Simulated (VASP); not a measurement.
Runs of VASP 6.6.1 on BiClO. The structure is tetragonal, space group P4/nmm (No. 129). The conventional cell has a = 3.886 Å, b = 3.886 Å, c = 7.349 Å, α = 90.00°, β = 90.00°, γ = 90.00°. Bi (site symmetry 4mm) is surrounded by 4 O at 2.31 Å. Cl (site symmetry 4mm) is surrounded by 5 Bi at 3.06 to 3.50 Å and 4 O at 3.24 Å and 4 Cl at 3.50 Å. O (site symmetry -4m2) has 4 Bi at 2.31 Å as nearest neighbours. 

```tsv
task	level	potentials or basis	cell	cutoff (eV)	smearing	gap on the mesh (eV)	pressure (GPa)	largest force (eV/Å)
single point	PBE	VASP PAW PBE potentials, release 64 (Bi_d, Cl, O)	as given	520	gaussian 0.011 eV	2.63	4.2	0.39
relaxation of cell and atoms	LDA	VASP PAW LDA potentials, release 64 (Bi_d, Cl, O)	relaxed	600	fermi-dirac 0.05 eV	2.54	0.1	0.01
band structure	LDA	VASP PAW LDA potentials, release 64 (Bi_d, Cl, O)	as given	520	fermi-dirac 0.05 eV	(a)	-	-
band structure	PBE	VASP PAW PBE potentials, release 64 (Bi_d, Cl, O)	as given	520	fermi-dirac 0.05 eV	2.63	4.2	0.39
```

Alike in all rows: no spin polarisation; k mesh 7 × 7 × 4.

Q: Estimate the missing entries.

A: (a) 2.48.

Caveats: spin-orbit coupling is left out, which as a rule narrows the gap of such compounds by several tenths of an eV; an odd mesh through Γ misses points on the zone boundary, where band edges often lie (some runs).

A k mesh can miss the band edges, and the runs leave out spin-orbit coupling on Bi.

Wall time of the runs with 6 atoms in the input: PBE single point, 90 s; PBE band structure, 6.5 min; LDA band structure, 8.2 min; LDA cell relaxation, 21 min. They ran on one MPI rank of AMD EPYC 7R43 (Zen 3). Launch command: `mpirun -np 1 vasp_std > vasp.out`. The times give a sense of scale, and aren't a controlled comparison. The hosts were shared with other jobs.
